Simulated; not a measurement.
## KCaCl₃: ³⁵Cl NMR of the central transition

Cell: a computed structure from the Materials Project (it need not be an observed phase), atoms as given.

Space group Pnma (No. 62); a = 7.5917, b = 10.4579, c = 7.2090 Å.

| site | Wyckoff | site symmetry | x | y | z |
| --- | --- | --- | --- | --- | --- |
| K | 4c | .m. | 0.4297 | 0.2500 | 0.0241 |
| Ca | 4a | -1 | 0.0000 | 0.0000 | 0.0000 |
| Cl9 | 8d | 1 | 0.1996 | 0.0537 | 0.3056 |
| Cl17 | 4c | .m. | 0.5302 | 0.2500 | 0.6030 |

One atom of each set is listed.

Computed with an electronic-structure code: DFT, r2SCAN, plane waves and PAW, scalar-relativistic, 500 eV cutoff, Γ-centred 4×3×4 k-points, Fermi–Dirac smearing 0.02 eV.

³⁵Cl has I = 3/2 and Q = -81.12 mb (Pyykkö 2018); at 35.2 T its Larmor frequency is ν₀ = 147.0 MHz. Only the quadrupole interaction is simulated: positions count from each site's isotropic chemical shift, and J coupling is left out, as are shift anisotropy and dipolar coupling, which fast spinning averages.

Task: Simulate the second-order pattern (fast magic-angle spinning, Gaussian broadening 0.7 kHz) of site Cl17 (2 Ca at 2.73 Å, 2 K at 3.13–3.17 Å).

Result: The calculation gives C_Q = -7.11 MHz and η = 0.37, so ν_Q = 3.55 MHz and the centre of gravity lies at -61.0 ppm (-8.97 kHz).

```json
{"offset (kHz)": "-22.87", "height": "0"}
{"offset (kHz)": "-21.88", "height": "5"}
{"offset (kHz)": "-20.89", "height": "9"}
{"offset (kHz)": "-19.90", "height": "9"}
{"offset (kHz)": "-18.91", "height": "9"}
{"offset (kHz)": "-17.92", "height": "10"}
{"offset (kHz)": "-16.93", "height": "11"}
{"offset (kHz)": "-15.94", "height": "30"}
{"offset (kHz)": "-14.95", "height": "40"}
{"offset (kHz)": "-13.96", "height": "48"}
{"offset (kHz)": "-12.97", "height": "70"}
{"offset (kHz)": "-11.98", "height": "99"}
{"offset (kHz)": "-10.99", "height": "74"}
{"offset (kHz)": "-10.00", "height": "67"}
{"offset (kHz)": "-9.00", "height": "66"}
{"offset (kHz)": "-8.01", "height": "68"}
{"offset (kHz)": "-7.02", "height": "76"}
{"offset (kHz)": "-6.03", "height": "100"}
{"offset (kHz)": "-5.04", "height": "87"}
{"offset (kHz)": "-4.05", "height": "67"}
{"offset (kHz)": "-3.06", "height": "58"}
{"offset (kHz)": "-2.07", "height": "51"}
{"offset (kHz)": "-1.08", "height": "18"}
{"offset (kHz)": "-0.09", "height": "0"}
```

The run took 3.1 min of wall time (3.1 min of CPU time) and 2.2 GiB at its peak, on 1 thread of Arm Neoverse V2 (aarch64; 8 cores open to the job, memory cap 2.5 GiB, no GPU), a shared host with a load of 0.7 a core.
